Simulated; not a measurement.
**TiRh3: a fit and a missing row**

TiRh3, Pm-3m, a = 3.848 Å. The structure is a COD entry; whether it is the stable form wasn't checked. The program: PBE, PAW, 420 eV, Γ-centred 12×12×12 mesh on 4 atoms, Gaussian smearing 0.10 eV; no spin polarisation. Symmetry fixes shape and atoms, so the cell is only scaled; pressure is positive in compression.

| V (Å³/atom) | P (GPa) |
| --- | --- |
| 12.539 | 39.97 |
| 12.967 | 27.24 |
| 13.394 | 16.54 |
| 13.821 | 7.55 |
| 14.249 | 0.00 |
| 14.676 | -6.34 |
| 15.104 | ? |
| 15.674 | -17.41 |

Q: Take V0 = 14.249 Å³/atom, fit the third-order Birch–Murnaghan form to the other rows, and predict the missing pressure.

A: With the Eulerian strain f = ½[(V0/V)^(2/3) − 1] and y = P/[3f(1 + 2f)^(5/2)], the form is the line y = B0 + 1.5 B0 (B0′ − 4) f. Rows (f, y): 0.04448, 242.1; 0.03243, 239.3; 0.02106, 236.1; 0.01027, 232.9; -0.00975, 227.7; -0.03078, 221.0. Means f = 0.01129, y = 233.18; Σ(Δf)² = 0.003858, ΣΔfΔy = 1.082; the slope is their ratio. y = 230.0 + 280.5 f GPa, so B0 = 230.0 GPa and B0′ = 4 + 2 × (280.5)/(3 × 230.0) = 4.81. At V = 15.104, f = -0.01905, y = 224.66 and P = -11.65 GPa. The run gave -11.66 GPa, so the fit is 0.01 GPa too high, within the rms miss on the fitted rows (0.03 GPa).

Wall times with 4 atoms in the input, where recorded: PBE single point (7 runs), 3.7 to 4.5 s each; PBE cell relaxation, 27 s. They ran on one thread of Intel Xeon Platinum 8559C (Emerald Rapids). This isn't a like-for-like benchmark. The hosts were shared, so the times are rough. The program was a development build.
